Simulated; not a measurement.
**LiPN2 (database structure, charge -1): how the settings move a single-point run**

How sensitive is a single-point run of LiPN2 (database structure, charge -1) to its settings? A reference run comes first, then four runs with altered input.

Program: an electronic-structure code. Level of theory: reference: DFT PBE, plane waves, PAW, scalar-relativistic, no spin polarisation. These are calculated values, not measurements.

## (1) The system as given

It takes space group I-42d (No. 122, tetragonal). The conventional cell has a = 4.628 Å, b = 4.628 Å, c = 7.200 Å, α = 90.00°, β = 90.00°, γ = 90.00°. N (site symmetry 2) is surrounded by 2 P at 1.66 Å and 2 Li at 2.12 Å. P (site symmetry -4) is surrounded by 4 N at 1.66 Å. Li (site symmetry -4) has 4 N at 2.12 Å as nearest neighbours.

Coordinates:

```xyz
8
Lattice="0.0000 4.6277 0.0000 4.6277 0.0000 0.0000 2.3139 2.3139 -3.6000" Properties=species:S:1:pos:R:3 pbc="T T T"
N     3.1001    3.4708   -2.7000
N     1.1569    3.8415   -0.9000
N     6.1554    5.7847   -2.7000
N     3.4708    0.7863   -0.9000
P     0.0000    0.0000    0.0000
P     2.3139    4.6277   -1.8000
Li    2.3139    2.3139    0.0000
Li    4.6277    2.3139   -1.8000
```

## (2) The reference run

input.yaml reads:

```yaml
crystal:
  lattice:
    - [0.0, 4.627744, 0.0]
    - [4.627744, 0.0, 0.0]
    - [2.313872, 2.313872, -3.600031]
  atoms:
    - { symbol: "N", position: [0.375, 0.2949, 0.75] }
    - { symbol: "N", position: [0.7051, 0.125, 0.25] }
    - { symbol: "N", position: [0.875, 0.9551, 0.75] }
    - { symbol: "N", position: [0.0449, 0.625, 0.25] }
    - { symbol: P, position: [0.0, 0.0, 0.0] }
    - { symbol: P, position: [0.75, 0.25, 0.5] }
    - { symbol: Li, position: [0.5, 0.5, 0.0] }
    - { symbol: Li, position: [0.25, 0.75, 0.5] }
  symmetry: { tolerance: 0.0003 }
kpoints:
  mp_grid: { grid: [5, 5, 5], shift: [0, 0, 0] }
magnetization:
  spin_polarized: false
scf:
  occupations: { method: fermi_dirac }
hamiltonian:
  pseudopotentials: { kind: paw }
  xc: pbe
total_charge: -1
basis:
  ecutwfc: 420
output:
  forces: true
  stress: true
  eigenvalues: true
  write_density: true
  write_potential: true
  elf: true
  volumetric_format: npy
```

The run is started by

```
dft run input.yaml --threads 1 --pin off --max-ram 2560MiB --backend cpu --events-out ev --progress --plain --runs-dir out
```

Log, shortened:

```text
Warning: RAYON_NUM_THREADS=1 ignored (pool sized by the plan → 1); use --threads N
[...]
Pseudopotentials: kind: paw
Pseudopotential: N, paw, valence charge 5, recommended cutoff 420 eV (normal), N.paw
Pseudopotential: P, paw, valence charge 5, recommended cutoff 420 eV (normal), P.paw
Pseudopotential: Li, paw, valence charge 3, recommended cutoff 420 eV (normal), Li.paw
Functional definition: PBE
[...]
Crystal: 8 atoms, lattice volume = 77.098 Å³
Basis set: ecut = 420 eV, 1517 PW (Γ), exchange–correlation on 64×64×72 points (8 copies of the dense FFT grid, shifted against one another)
Bands: 27, of which v1, the nominal top of the filled ones, is band 19 counted from 1 (18 counted from 0)
Symmetry: 8 space group operations
Space group: I-42d (ITA 122), of the structure as read, at distance tolerance 1.3e-3 Å
k-points: 18 of 125 (time reversal used)
[...]
SCF iter   1: F=—  HF=-3451.862650 eV  |F-HF|=—  |Δ(HF+E_count)|=         —  Δρ=4.55e-2  dr2=1.54e0  ethr=1.77e-3  ⟨swp⟩=7.9  Hψ=2925  notcnv=0
[...]
SCF iter   8: F=-3451.448656 eV  HF=-3451.448656 eV  |F-HF|=4.58e-9  |Δ(HF+E_count)|=   7.08e-8  Δρ=2.99e-6  dr2=6.27e-9  ethr=2.70e-10  ⟨swp⟩=15.2  Hψ=3721  notcnv=0
[...]
SCF converged after 8 iterations
Free energy (F): -3451.448656 eV
[...]
E sigma→0 (E₀):  -3451.409833 eV
Entropy (-TS):   -0.077647 eV (-9.706 meV/atom)
Fermi energy:    11.972810 eV
[...]
--- Forces (eV/Å), atoms counted from 1 ---
  atom   1  N      0.47468244    -0.00000000     0.00000000
  atom   2  N      0.00000000    -0.47468244     0.00000000
  atom   3  N     -0.47468244    -0.00000000     0.00000000
  atom   4  N      0.00000000     0.47468244     0.00000000
  atom   5  P      0.00000000     0.00000000    -0.00000000
  atom   6  P      0.00000000    -0.00000000     0.00000000
  atom   7  Li     0.00000000     0.00000000    -0.00000000
  atom   8  Li     0.00000000    -0.00000000     0.00000000
[...]
--- Stress (GPa, compression-positive) ---
      -10.157347       0.000000       0.000000
        0.000000     -10.157347       0.000000
        0.000000       0.000000      -2.416963
  P = ⅓ Tr σ = -7.5772 GPa (-75.772 kbar)
--- Band table (eV; the first three rows and the last of 18) ---
  k-point 0: bands = ["-37.1578", "-37.1352", "-12.0998", "-7.7615", "-7.7615", "-7.3719", "-5.3164", "-0.5321", "-0.5321", "0.2037", "2.5804", "3.4375", "4.1065", "5.0062", "5.0062", "5.4140", "5.4140", "5.6897", "10.0766", "12.2044", "14.9623", "14.9623", "15.2055", "15.2055", [...]
[...]
```

Run time: 5.7 s. Hardware: 1 thread of Arm Neoverse V2, shared host; peak memory 0.31 GiB.

## (3) Changing settings: pseudopotentials.kind nc, ecutwfc 51.4 Ry

input.yaml, as its differences from that of step 2:

```diff
@@ -22,3 +22,3 @@
 hamiltonian:
-  pseudopotentials: { kind: paw }
+  pseudopotentials: { kind: nc }
   xc: pbe
@@ -26,3 +26,3 @@
 basis:
-  ecutwfc: 420
+  ecutwfc: "51.4 Ry"
 output:
@@ -31,5 +31 @@
   eigenvalues: true
-  write_density: true
-  write_potential: true
-  elf: true
-  volumetric_format: npy
```

The run is started by

```
dft run input.yaml --threads 1 --pin off --max-ram 2560MiB --backend cpu --events-out ev --progress --plain --runs-dir out
```

Log, shortened:

```text
Warning: basis.ecutwfc = 699.3326265218916 eV is below the records' recommended 1240 eV, and the density's cutoff is lower with it unless basis.ecutrho_ratio is high enough to keep the records' density cutoff: compare with a run at a higher cutoff
Warning: RAYON_NUM_THREADS=1 ignored (pool sized by the plan → 1); use --threads N
[...]
Pseudopotentials: kind: nc
Pseudopotential: N, nc, valence charge 5, recommended cutoff 1240 eV (normal), N.nc.paw
Pseudopotential: P, nc, valence charge 5, recommended cutoff 598.650497 eV (normal), P.nc.paw
Pseudopotential: Li, nc, valence charge 3, recommended cutoff 1034.032677 eV (normal), Li.nc.paw
[... 1 set-up line as earlier in the session ...]
[...]
Crystal: 8 atoms, lattice volume = 77.098 Å³
Basis set: ecut = 699.3326265218916 eV, 3275 PW (Γ), exchange–correlation on 80×80×90 points (8 copies of the dense FFT grid, shifted against one another)
Bands: 27, of which v1, the nominal top of the filled ones, is band 19 counted from 1 (18 counted from 0)
[... 1 set-up line as earlier in the session ...]
[...]
SCF iter   8: F=-1939.474174 eV  HF=-1939.474174 eV  |F-HF|=3.26e-9  |Δ(HF+E_count)|=   1.08e-7  Δρ=3.14e-6  dr2=5.65e-9  ethr=2.70e-10  ⟨swp⟩=9.9  Hψ=2724  notcnv=0
[...]
SCF converged after 8 iterations
Free energy (F): -1939.474174 eV
[...]
E sigma→0 (E₀):  -1939.435239 eV
Entropy (-TS):   -0.077871 eV (-9.734 meV/atom)
Fermi energy:    11.931447 eV
[...]
--- Forces (eV/Å), atoms counted from 1 ---
  atom   1  N      0.59757026    -0.00000000    -0.00000000
  atom   2  N      0.00000000    -0.59757026     0.00000000
  atom   3  N     -0.59757026    -0.00000000     0.00000000
  atom   4  N      0.00000000     0.59757026    -0.00000000
  atom   5  P      0.00000000     0.00000000    -0.00000000
  atom   6  P      0.00000000    -0.00000000     0.00000000
  atom   7  Li     0.00000000     0.00000000    -0.00000000
  atom   8  Li    -0.00000000    -0.00000000     0.00000000
[...]
--- Stress (GPa, compression-positive) ---
       -8.912863       0.000000       0.000000
        0.000000      -8.912863       0.000000
        0.000000       0.000000      -1.874211
  P = ⅓ Tr σ = -6.5666 GPa (-65.666 kbar)
--- Band table (eV; the first three rows and the last of 18) ---
[... band rows left out ...]
[...]
```

It took 5.7 s on 1 thread of Arm Neoverse V2, shared host; peak memory 0.29 GiB.

After a change of potentials the difference of the totals has no physical meaning; the pressure goes from -7.6 to -6.6 GPa and the largest force goes from 0.47 to 0.60 eV/Å. The cutoff changed too. The cutoff is under what these potentials recommend, as the log warns, so basis error is mixed in.

## (4) Changed: mp_grid.shift [0.5, 0.5, 0.5], occupations.method methfessel_paxton, occupations.width 0.01

input.yaml, as its differences from that of step 2:

```diff
@@ -16,3 +16,3 @@
 kpoints:
-  mp_grid: { grid: [5, 5, 5], shift: [0, 0, 0] }
+  mp_grid: { grid: [5, 5, 5], shift: [0.5, 0.5, 0.5] }
 magnetization:
@@ -20,3 +20,3 @@
 scf:
-  occupations: { method: fermi_dirac }
+  occupations: { method: methfessel_paxton, width: 0.01 }
 hamiltonian:
@@ -31,5 +31 @@
   eigenvalues: true
-  write_density: true
-  write_potential: true
-  elf: true
-  volumetric_format: npy
```

The run is started by

```
dft run input.yaml --threads 1 --pin off --max-ram 2560MiB --backend cpu --events-out ev --progress --plain --runs-dir out
```

Log, shortened:

```text
Warning: crystal.symmetry: narrowed to the stabiliser of the k-point mesh — unitary ops 8 → 4; excluded 4 operations that carry a point of the 5×5×5 mesh (shift [0.5, 0.5, 0.5]) off the mesh (the run samples exactly the mesh kpoints.mp_grid names, as under crystal.symmetry.detect: false, [...]
Warning: RAYON_NUM_THREADS=1 ignored (pool sized by the plan → 1); use --threads N
[...]
[... 5 set-up lines as earlier in the session ...]
[...]
Crystal: 8 atoms, lattice volume = 77.098 Å³
Basis set: ecut = 420 eV, 1517 PW (Γ), exchange–correlation on 64×64×72 points (8 copies of the dense FFT grid, shifted against one another)
Bands: 27, of which v1, the nominal top of the filled ones, is band 19 counted from 1 (18 counted from 0)
Symmetry: 4 space group operations
[...]
SCF converged after 6 iterations
Stability not checked: this state was not tested for a lower state beside it, because cold or Methfessel-Paxton smearing, or corrected tetrahedra, fill the levels in a way that the test cannot read (fill_not_monotonic; see scf.lower_state_search)
Free energy (F): -3451.432303 eV
[...]
E sigma→0 (E₀):  -3451.432297 eV
Entropy (-TS):   -0.000026 eV (-0.003 meV/atom)
Fermi energy:    11.917646 eV
[...]
--- Forces (eV/Å), atoms counted from 1 ---
  atom   1  N      0.42824703     0.02713707     0.00912219
  atom   2  N     -0.02713707    -0.42824703     0.00912219
  atom   3  N     -0.42824703    -0.02713707     0.00912219
  atom   4  N      0.02713707     0.42824703     0.00912219
  atom   5  P      0.00000000     0.00000000    -0.02429972
  atom   6  P      0.00000000     0.00000000    -0.02429972
  atom   7  Li    -0.00000000     0.00000000     0.00606023
  atom   8  Li     0.00000000     0.00000000     0.00606023
[...]
--- Stress (GPa, compression-positive) ---
      -10.512498       0.193167       0.000000
        0.193167     -10.512498      -0.000000
        0.000000      -0.000000      -2.890691
  P = ⅓ Tr σ = -7.9719 GPa (-79.719 kbar)
--- Band table (eV; the first three rows and the last of 27) ---
[... band rows left out ...]
[...]
```

Wall time 5.5 s (1 thread of Arm Neoverse V2, shared host); peak memory 0.32 GiB.

Changing the k-point mesh and smearing moves the energy by -2.8 meV/atom (σ→0 values), and the pressure goes from -7.6 to -8.0 GPa and the largest force goes from 0.47 to 0.43 eV/Å. More than one kind of setting changed, and this run alone doesn't tell their shares apart.

## (5) Changing settings: scf.algorithm direct_min

input.yaml, as its differences from that of step 2:

```diff
@@ -21,2 +21,3 @@
   occupations: { method: fermi_dirac }
+  algorithm: direct_min
 hamiltonian:
@@ -31,5 +32 @@
   eigenvalues: true
-  write_density: true
-  write_potential: true
-  elf: true
-  volumetric_format: npy
```

The run is started by

```
dft run input.yaml --threads 1 --pin off --max-ram 2560MiB --backend cpu --events-out ev --progress --plain --runs-dir out
```

Log, shortened:

```text
Warning: RAYON_NUM_THREADS=1 ignored (pool sized by the plan → 1); use --threads N
[...]
[... 5 set-up lines as earlier in the session ...]
[...]
Crystal: 8 atoms, lattice volume = 77.098 Å³
Basis set: ecut = 420 eV, 1517 PW (Γ), exchange–correlation on 64×64×72 points (8 copies of the dense FFT grid, shifted against one another)
Bands: 27, of which v1, the nominal top of the filled ones, is band 19 counted from 1 (18 counted from 0)
[... 2 set-up lines as earlier in the session ...]
k-points: 18 of 125 (time reversal used)
[...]
Free energy (F): -3451.448656 eV
[...]
E sigma→0 (E₀):  -3451.409832 eV
Entropy (-TS):   -0.077649 eV (-9.706 meV/atom)
Fermi energy:    11.972773 eV
[...]
--- Forces (eV/Å), atoms counted from 1 ---
  atom   1  N      0.47453953     0.00000000    -0.00000000
  atom   2  N      0.00000000    -0.47453953     0.00000000
  atom   3  N     -0.47453953     0.00000000     0.00000000
  atom   4  N      0.00000000     0.47453953    -0.00000000
  atom   5  P      0.00000000     0.00000000     0.00000000
  atom   6  P      0.00000000    -0.00000000    -0.00000000
  atom   7  Li     0.00000000     0.00000000     0.00000000
  atom   8  Li    -0.00000000    -0.00000000    -0.00000000
[...]
--- Stress (GPa, compression-positive) ---
      -10.153551       0.000000       0.000000
        0.000000     -10.153551       0.000000
        0.000000       0.000000      -2.413374
  P = ⅓ Tr σ = -7.5735 GPa (-75.735 kbar)
--- Band table (eV; the first three rows and the last of 18) ---
[... band rows left out ...]
[...]
```

Run time: 10 s. Hardware: 1 thread of Arm Neoverse V2, shared host; peak memory 0.33 GiB.

With the changed solver the energy agrees within 0.5 meV/atom.

## (6) The same system, input altered

input.yaml, as its differences from that of step 2:

```diff
@@ -16,3 +16,3 @@
 kpoints:
-  mp_grid: { grid: [5, 5, 5], shift: [0, 0, 0] }
+  mp_grid: { grid: [0, 5, 5], shift: [0, 0, 0] }
 magnetization:
@@ -21,2 +21,3 @@
   occupations: { method: fermi_dirac }
+  max_iter: 80
 hamiltonian:
@@ -31,5 +32 @@
   eigenvalues: true
-  write_density: true
-  write_potential: true
-  elf: true
-  volumetric_format: npy
```

The run is started by

```
dft run input.yaml --threads 1 --pin off --max-ram 2560MiB --backend cpu --events-out ev --progress --plain --runs-dir out
```

Log:

```text
Error: invalid value for `kpoints.mp_grid.grid`: each dimension must be in 1..=255
```

Run time: 0.04 s. Hardware: 1 thread of Arm Neoverse V2, shared host; peak memory 0.07 GiB.

## (7) Reading the log

Nothing was computed: the input was turned down at the start. The line that matters: «invalid value for `kpoints.mp_grid.grid`: each dimension must be in 1..=255»

The suspect setting: kpoints.mp_grid.grid is [0, 5, 5]. The mesh can't be built from what was typed.

Fix: set kpoints.mp_grid.grid to [5, 5, 5].

## (8) Comparison

| run | ending | energy change | pressure (GPa) | gap (eV) | force (eV/Å) | cycles | time |
| --- | --- | --- | --- | --- | --- | --- | --- |
| reference | converged | 0 | -7.6 | 0.00 | 0.47 | 8 | 5.7 s |
| 1: pseudopotentials.kind nc, ecutwfc 51.4 Ry | converged | not comparable | -6.6 | 0.00 | 0.60 | 8 | 5.7 s |
| 2: mp_grid.shift [0.5, 0.5, 0.5], occupations.method methfessel_paxton, occupations.width 0.01 | converged | -2.8 meV/atom (σ→0) | -8.0 | 0.00 | 0.43 | 6 | 5.5 s |
| 3: scf.algorithm direct_min | converged | 0.0 meV/atom | -7.6 | 0.00 | 0.47 | 6 | 10 s |
| 4: mp_grid.grid [0, 5, 5] | refused | - | - | - | - | - | 0.04 s |

Times don't compare one to one where runs were asked for different outputs or read a saved state (see the inputs); cycles may leave out searches for a lower state.

Residual by cycle in the longest SCF loop of each run; runs are numbered as in the table. The quantity is the density residual dr2, in eV.

| cycle | reference | run 1 | run 2 | run 3 |
| --- | --- | --- | --- | --- |
| 1 | 1.54 | 7.96 | 1.56 | 1.51 |
| 2 | 0.175 | 1.6 | 0.0833 | 0.714 |
| 3 | 0.0355 | 0.205 | 0.00431 | 0.0016 |
| 4 | 0.00104 | 0.00854 | 5.7e-5 | 3.8e-5 |
| 5 | 5.8e-5 | 9.5e-5 | 1.7e-6 | 1.1e-6 |
| 6 | 5.2e-6 | 5.5e-6 | 7.7e-8 | 2.6e-8 |
| 7 | 2.2e-7 | 1.5e-7 | - | - |
| 8 | 6.3e-9 | 5.7e-9 | - | - |

What this shows: Run 1 ran under the cutoff that the potentials recommend, as the log warns, so basis error is mixed into its values. 1 of the 4 altered inputs did not end normally.

The reference is no final answer either: it is run without spin, though an odd electron count or open d shells could carry moments; its mesh is coarse for a cell with so small a gap or none; the charged cell sits in a uniform background, which enters energy and pressure.
